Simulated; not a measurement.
Mg: pressure as volume scale varies

All results are calculated. Periodic Kohn-Sham DFT of a crystal at fixed atoms, scaled to volume_scale times the given cell; pressure positive in compression, energy less spherical unpolarised free atoms, largest_vzz the field gradient of largest size among the nuclei.

The cell before it is scaled or strained (space group Im-3m, No. 229):
```
cell vectors (Å)
  -1.4765     1.4765     1.4765
   1.4765    -1.4765     1.4765
   1.4765     1.4765    -1.4765
atoms (fractions of the cell vectors)
Mg  0.00000  0.00000  0.00000
```

Settings of every row: method all-electron PAW; functional PBE; relativity scalar; k mesh 16x16x16; filling fermi-dirac; smearing width 0.05 eV; nucleus gaussian.

Atom start moment: 0 on all atoms.

Limits: all rows lie far from zero pressure; cell far from its zero-pressure volume.

```
row  volume scale  V (Å³/atom)  pressure (GPa)
  1          0.94       12.103          77.962
  2        0.9405       12.109          77.818
  3          0.96        12.36          72.408
  4          0.98       12.618          67.275
  5          0.99       12.747          64.854
  6             1       12.875               ?
  7          1.01       13.004          60.282
  8          1.02       13.133          58.123
  9          1.04        13.39          54.041
 10          1.06       13.648          50.249
```

Question: what pressure should row 6 give?

Worked fit of pressure. Take u = (V_r/V)^(2/3) − 1 with V_r = 12.747 Å³ an atom, which is twice the finite (Eulerian) strain; such expansions in the strain, on which the Birch-Murnaghan equation of state is built, carry the rest volume and the bulk modulus. The shown rows have u = 0.03517, 0.03482, 0.02077, 0.0068, 0, -0.01322, -0.01969, -0.03228, -0.04451. Least squares give pressure = 64.8497 + 352.918 × u + 560.37 × u² GPa; a straight line predicts inner rows, each left out in turn, worse (root mean square 0.36 against 0.0072 GPa). The rows lie off it by 0.007, 0.000, -0.014, 0.000, 0.004, 0.000, 0.005, 0.000, -0.002 (root mean square 0.0057 GPa). The withheld row has u = -0.00664, so the fit gives 64.8497 + 352.918 × (-0.00664) + 560.37 × (-0.00664)² = 62.531 GPa.

The calculation gave 62.524 GPa. The fit lies 0.007 GPa (0.025 % of the column's range) above it; its largest miss of a shown row is 0.014 GPa.

Timing: 10 timed runs behind this took 2.1 to 3.5 s of wall time each (median 2.3 s), on one thread of Arm Neoverse V1. Launch command: `dft run input.yaml --threads 1 --pin off --max-ram 3072MiB --backend cpu --events-out ev --progress --plain --runs-dir out`. The hosts were shared, so the times are rough. The program was a development build.
